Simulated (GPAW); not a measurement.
# Sn2Pt (Fm-3m) in GPAW: further runs

One crystal, Sn2Pt, is run at these levels: SCAN, vdW-DF-cx, RPBE; tasks: single point.

Everything below comes from runs of GPAW 26.7.0. Logs are shortened: lines on timing, memory, paths and dates and some standing lists are left out, and cuts for length are marked. The log counts tension as positive stress, the text compression.

### 1 The structure

The structure is cubic, space group Fm-3m (No. 225). The conventional cell has a = 6.425 Å, b = 6.425 Å, c = 6.425 Å, α = 90.00°, β = 90.00°, γ = 90.00°. Around Pt (site symmetry m-3m) lie 8 Sn at 2.78 Å. Sn (site symmetry -43m) is surrounded by 4 Pt at 2.78 Å.

### 2 Single point, SCAN

run.py

```python
from ase import Atoms
from ase.dft.bandgap import bandgap
from ase.io import write
from ase.units import GPa
from gpaw import GPAW, PW

atoms = Atoms(['Pt', 'Sn', 'Sn'],
              cell=[[0.0, 3.2125, 3.2125],
                    [3.2125, 0.0, 3.2125],
                    [3.2125, 3.2125, 0.0]],
              scaled_positions=[[0.0, 0.0, 0.0],
                                [0.75, 0.75, 0.75],
                                [0.25, 0.25, 0.25]],
              pbc=True)

calc = GPAW(mode=PW(600),
            xc='MGGA_X_SCAN+MGGA_C_SCAN',
            kpts={'size': (7, 7, 7), 'gamma': True},
            occupations={'name': 'fermi-dirac', 'width': 0.05},
            nbands=36,
            convergence={'density': 1e-05, 'energy': 1e-05},
            maxiter=150,
            txt='gpaw.txt')
atoms.calc = calc
energy = atoms.get_potential_energy()
forces = atoms.get_forces()
stress = atoms.get_stress()
calc.write('gs.gpw')
write('result.traj', atoms)
print(f'Energy: {energy:.6f} eV')
print('Forces (eV/A):')
print(forces.round(4))
print('Stress (GPa):', (stress / GPa).round(3))
print('Fermi level:', round(calc.get_fermi_level(), 4), 'eV')
print(f'Gap: {bandgap(calc)[0]:.4f} eV, direct: {bandgap(calc, direct=True)[0]:.4f} eV')
```

Potentials or basis: GPAW PAW data sets (gpaw-data 1.2.1), pw.

Started as:

```
OMP_NUM_THREADS=1 python run.py
```

gpaw.txt:

```text
__  _  _
 | _ |_)|_||  |
 |__||  | ||/\| - 26.7.0

Input parameters:
  mode=PW(ecut=600.0),
  convergence={'density': 1e-05, 'energy': 1e-05},
  kpts=MonkhorstPack(size=(7, 7, 7), gamma=True),
  maxiter=150,
  nbands=36,
  occupations=Occupations(name='fermi-dirac', width=0.05),
  xc=XC(name='MGGA_X_SCAN+MGGA_C_SCAN')

Diagonalizing LCAO Hamiltonian
Converting LCAO to pw mode

                      Sn

            Sn

       Pt

Atoms  # Å, Bohr magnetons
|   | symbol |        x |        y |        z |    initial magnetic moments |
|---|--------|----------|----------|----------|-----------------------------|
| 0 |     Pt | 0.000000 | 0.000000 | 0.000000 | ( 0.0000,  0.0000,  0.0000) |
| 1 |     Sn | 4.818750 | 4.818750 | 4.818750 | ( 0.0000,  0.0000,  0.0000) |
| 2 |     Sn | 1.606250 | 1.606250 | 1.606250 | ( 0.0000,  0.0000,  0.0000) |

Unit cell  # Å
| periodic |        x |        y |        z |  lengths |    angles |
|----------|----------|----------|----------|----------|-----------|
|      yes | 0.000000 | 3.212500 | 3.212500 | 4.543161 | 60.000000 |
|      yes | 3.212500 | 0.000000 | 3.212500 | 4.543161 | 60.000000 |
|      yes | 3.212500 | 3.212500 | 0.000000 | 4.543161 | 60.000000 |

Number of symmetries: 48
Symmetry operations  # r_c * U_cc + t_c -> r_c
|    | kind |            matrix            |
|----|------|------------------------------|
|  0 |  σ   |  1, 0, 0,  1, 0,-1,  1,-1, 0 |
|  1 |  C2  |  1, 0, 0,  1,-1, 0,  1, 0,-1 |
|  2 |  E   |  1, 0, 0,  0, 1, 0,  0, 0, 1 |
|  3 |  σ   |  1, 0, 0,  0, 0, 1,  0, 1, 0 |
|  4 |  C4  |  1, 0,-1,  1, 0, 0,  1,-1, 0 |
|  5 |  S6  |  1, 0,-1,  1,-1, 0,  1, 0, 0 |
|  6 |  σ   |  1, 0,-1,  0, 1,-1,  0, 0,-1 |
|  7 |  C3  |  1, 0,-1,  0, 0,-1,  0, 1,-1 |
|  8 |  S6  |  1,-1, 0,  1, 0, 0,  1, 0,-1 |
|  9 |  C4  |  1,-1, 0,  1, 0,-1,  1, 0, 0 |
| 10 |  C3  |  1,-1, 0,  0,-1, 1,  0,-1, 0 |
| 11 |  σ   |  1,-1, 0,  0,-1, 0,  0,-1, 1 |
| 12 |  σ   |  0, 1, 0,  1, 0, 0,  0, 0, 1 |
| 13 |  C4  |  0, 1, 0,  0, 1,-1, -1, 1, 0 |
| 14 |  C3  |  0, 1, 0,  0, 0, 1,  1, 0, 0 |
| 15 |  S6  |  0, 1, 0, -1, 1, 0,  0, 1,-1 |
| 16 |  C2  |  0, 1,-1,  1, 0,-1,  0, 0,-1 |
| 17 |  σ   |  0, 1,-1,  0, 1, 0, -1, 1, 0 |
| 18 |  S4  |  0, 1,-1,  0, 0,-1,  1, 0,-1 |
| 19 |  C4  |  0, 1,-1, -1, 1, 0,  0, 1, 0 |
| 20 |  C3  |  0, 0, 1,  1, 0, 0,  0, 1, 0 |
| 21 |  σ   |  0, 0, 1,  0, 1, 0,  1, 0, 0 |
| 22 |  S6  |  0, 0, 1,  0,-1, 1, -1, 0, 1 |
| 23 |  C4  |  0, 0, 1, -1, 0, 1,  0,-1, 1 |
| 24 |  S4  |  0, 0,-1,  1, 0,-1,  0, 1,-1 |
| 25 |  C3  |  0, 0,-1,  0, 1,-1,  1, 0,-1 |
| 26 |  C2  |  0, 0,-1,  0,-1, 0, -1, 0, 0 |
| 27 |  S6  |  0, 0,-1, -1, 0, 0,  0,-1, 0 |
| 28 |  S4  |  0,-1, 1,  1,-1, 0,  0,-1, 0 |
| 29 |  C4  |  0,-1, 1,  0, 0, 1, -1, 0, 1 |
| 30 |  C2  |  0,-1, 1,  0,-1, 0,  1,-1, 0 |
| 31 |  σ   |  0,-1, 1, -1, 0, 1,  0, 0, 1 |
| 32 |  C3  |  0,-1, 0,  1,-1, 0,  0,-1, 1 |
| 33 |  S6  |  0,-1, 0,  0, 0,-1, -1, 0, 0 |
| 34 |  S4  |  0,-1, 0,  0,-1, 1,  1,-1, 0 |
| 35 |  C2  |  0,-1, 0, -1, 0, 0,  0, 0,-1 |
| 36 |  C2  | -1, 1, 0,  0, 1, 0,  0, 1,-1 |
| 37 |  S6  | -1, 1, 0,  0, 1,-1,  0, 1, 0 |
| 38 |  S4  | -1, 1, 0, -1, 0, 1, -1, 0, 0 |
| 39 |  C3  | -1, 1, 0, -1, 0, 0, -1, 0, 1 |
| 40 |  S6  | -1, 0, 1,  0, 0, 1,  0,-1, 1 |
| 41 |  C2  | -1, 0, 1,  0,-1, 1,  0, 0, 1 |
| 42 |  C3  | -1, 0, 1, -1, 1, 0, -1, 0, 0 |
| 43 |  S4  | -1, 0, 1, -1, 0, 0, -1, 1, 0 |
| 44 |  C2  | -1, 0, 0,  0, 0,-1,  0,-1, 0 |
| 45 |  i   | -1, 0, 0,  0,-1, 0,  0, 0,-1 |
| 46 |  σ   | -1, 0, 0, -1, 1, 0, -1, 0, 1 |
| 47 |  C2  | -1, 0, 0, -1, 0, 1, -1, 1, 0 |

BZ-sampling:
  Number of BZ points: 343
  Number of IBZ points: 20

  Monkhorst-Pack size: [7, 7, 7]
  Monkhorst-Pack shift: [0, 0, 0]

K-points  # in reciprocal-cell coordinates
|     |                                coordinates |     weight |
|-----|--------------------------------------------|------------|
|   0 | (  0.00000000,   0.00000000,   0.00000000) | 0.00291545 |
|   1 | (  0.14285714,   0.14285714,   0.00000000) | 0.01749271 |
|   2 | (  0.14285714,   0.14285714,   0.14285714) | 0.02332362 |
|   3 | (  0.28571429,   0.14285714,   0.14285714) | 0.03498542 |
|   4 | (  0.28571429,   0.28571429,   0.00000000) | 0.01749271 |
|   5 | (  0.28571429,   0.28571429,   0.14285714) | 0.06997085 |
|   6 | (  0.28571429,   0.28571429,   0.28571429) | 0.02332362 |
|   7 | (  0.42857143,  -0.28571429,  -0.28571429) | 0.03498542 |
|   8 | (  0.42857143,   0.28571429,  -0.42857143) | 0.13994169 |
|   9 | (  0.42857143,   0.28571429,  -0.28571429) | 0.06997085 |
| ... |                                            |            |
|  19 | (  0.42857143,   0.42857143,   0.42857143) | 0.02332362 |

Plane wave coefficients: 2229
Cutoff: 600.0 eV

Spin-components: 1 (collinear spins)
Bands:           36
Projectors:      18
Spin-degeneracy: 2
Datatype:        complex128

Parallelization:
  kpt:    1
  domain: 1
  band:   1

Density:
  Valence electrons: 44.0
  Components: 1
  Grid points: [27 27 27]
  Charge: 0.0  # |e|

Potential:
  Grid points: [27 27 27]

species:
  Pt:
    name:    Platinum
    Z:       78.0
    valence: 16
    core:    62
    charge:  0.0  # [|e|]
    compensation charges:
      type: gauss
      rc: 0.41  # [Å]
      lmax: 2
    cutoffs:
      filter: 2.26  # [Å]
      core: 2.26  # [Å]
    projectors
    | kind |    occ | energy [eV] | rcut [Å] |
    |------|--------|-------------|----------|
    |   6s |  1.000 |      -5.628 |    1.307 |
    |   5p |  6.000 |     -56.051 |    1.371 |
    |   6p |  0.000 |      -0.845 |    1.371 |
    |   5d |  9.000 |      -6.153 |    1.307 |
    |    s |        |      21.583 |    1.307 |
    |    d |        |      21.058 |    1.307 |

    Using partial waves for Pt as LCAO basis

  Sn:
    name:    Tin
    Z:       50.0
    valence: 14
    core:    36
    charge:  0.0  # [|e|]
    compensation charges:
      type: gauss
      rc: 0.38  # [Å]
      lmax: 2
    cutoffs:
      filter: 2.23  # [Å]
      core: 2.35  # [Å]
    projectors
    | kind |    occ | energy [eV] | rcut [Å] |
    |------|--------|-------------|----------|
    |   5s |  2.000 |     -10.538 |    1.201 |
    |   5p |  2.000 |      -3.696 |    1.270 |
    |   4d | 10.000 |     -25.845 |    1.185 |
    |    s |        |      16.674 |    1.201 |
    |    p |        |      23.515 |    1.270 |
    |    d |        |       1.367 |    1.185 |

    Using partial waves for Sn as LCAO basis

Reference energy: -836396.749382  # eV

eigensolver:
  PPCG
  Converge bands: occupied
  niter=2

density mixing:
  MSR1-Mixer
  Pratt-step length: 0.05
  Maximum mixing coefficient: 0.75
  Old densities: 10
  SVD Regularization: 0.005
  Good broyden scale: 1.0
  Trust region scale: 1.0
  Backstep threshold: 4.0
  History deletion threshold: 6.0
  Fourier metric: weight=20.0, sigma=0.015

occupation numbers:
  Fermi-Dirac:
    width: 0.0500  # eV

poisson solver:
  ecut: 4800.0  # eV

xc functional:
  name: MGGA_X_SCAN+MGGA_C_SCAN with 2 nearest neighbor stencil

convergence criteria:
- Maximum integral of absolute [dens]ity change: 1e-05 electrons / valence electron
- Maximum [total energy] change in last 3 cyles: 1e-05 eV / valence electron
- Maximum integral of absolute [eigenst]ate change: 4e-08 eV^2 / valence electron
maximum number of iterations: 150

SCF iterations
|iter     | |      energy | eigst |  dens |
|---------|-|-------------|-------|-------|
|iter:   1| | -110.816579 | +0.43 |       |
|iter:   2| | -106.376781 | -1.05 | -1.32 |
|iter:   3| | -106.367755 | -2.16 | -1.36 |
|iter:   4| | -106.451188 | -2.15 | -1.60 |
|iter:   5| | -106.470211 | -3.19 | -2.00 |
|iter:   6| | -106.482766 | -3.16 | -2.23 |
|iter:   7| | -106.482789 | -3.94 | -2.83 |
|iter:   8| | -106.482843c| -5.07 | -3.49 |
|iter:   9| | -106.482843c| -5.60 | -3.84 |
|iter:  10| | -106.482859c| -6.16 | -4.07 |
|iter:  11| | -106.482853c| -7.12 | -4.66 |
|iter:  12| | -106.482855c| -7.82c| -5.08c|

Converged in 12 steps
Energy contributions relative to reference atoms: (reference = -836396.749382)

Energy contributions:
  Kinetic:           5.915510
  Coulomb:          -5.430775
  Zero:             -0.720189
  External:          0.000000
  Xc:             -106.241877
  Entropy:          -0.011049
  Spinorbit:         0.000000
  ----------------------------
  Free energy:    -106.488379
  Extrapolated:   -106.482855

dipole moment: (-22.265204, -22.265204, -22.265204)  # |e|*Ang

Fermi level: 8.923
Eigenvalues  # (at kpt = [0.000, 0.000, 0.000])
| band index |      eig [eV] | occ [0-2] |
|------------|---------------|-----------|
|          0 |       -45.720 |     2.000 |
|        ... |               |           |
|         12 |       -13.231 |     2.000 |
|         13 |        -3.696 |     2.000 |
|         14 |         3.230 |     2.000 |
|         15 |         3.230 |     2.000 |
|         16 |         3.230 |     2.000 |
|         17 |         4.904 |     2.000 |
|         18 |         4.904 |     2.000 |
|         19 |         6.135 |     2.000 |
|         20 |        11.484 |     0.000 |
|         21 |        11.484 |     0.000 |
|         22 |        11.484 |     0.000 |
|         23 |        11.525 |     0.000 |
|         24 |        11.525 |     0.000 |
|         25 |        11.525 |     0.000 |
|         26 |        13.297 |     0.000 |
|         27 |        13.297 |     0.000 |
|        ... |               |           |
|         35 |        26.529 |     0.000 |

No gap
No difference between direct/indirect transitions

Forces  # eV/Ang
|        x |       y |       z |
|----------|---------|---------|
| -0.00000 | 0.00000 | 0.00000 |  # Pt   0
|  0.00000 | 0.00000 | 0.00000 |  # Sn   1
| -0.00000 | 0.00000 | 0.00000 |  # Sn   2

Stress tensor  # eV/Ang^3
|         x |         y |         z |
|-----------|-----------|-----------|
|  0.002560 | -0.000000 | -0.000000 |
| -0.000000 |  0.002560 | -0.000000 |
| -0.000000 | -0.000000 |  0.002560 |

# Writing to gs.gpw (mode='')
```

Run time: 70 s. Hardware: 1 thread of AMD EPYC 9R45 (Zen 5), shared host; peak memory 0.4 GiB.

Results:

```
Free energy            : -106.4884 eV
Pressure               : -0.4 GPa
Band gap on the k mesh : none (metal or under the smearing width)
```

Caveat: the PAW data sets were made with another functional, which shifts forces and pressure a little. Spin-orbit coupling is left out, which matters for the levels of Pt.

(Part 1 of 2 ends here.)
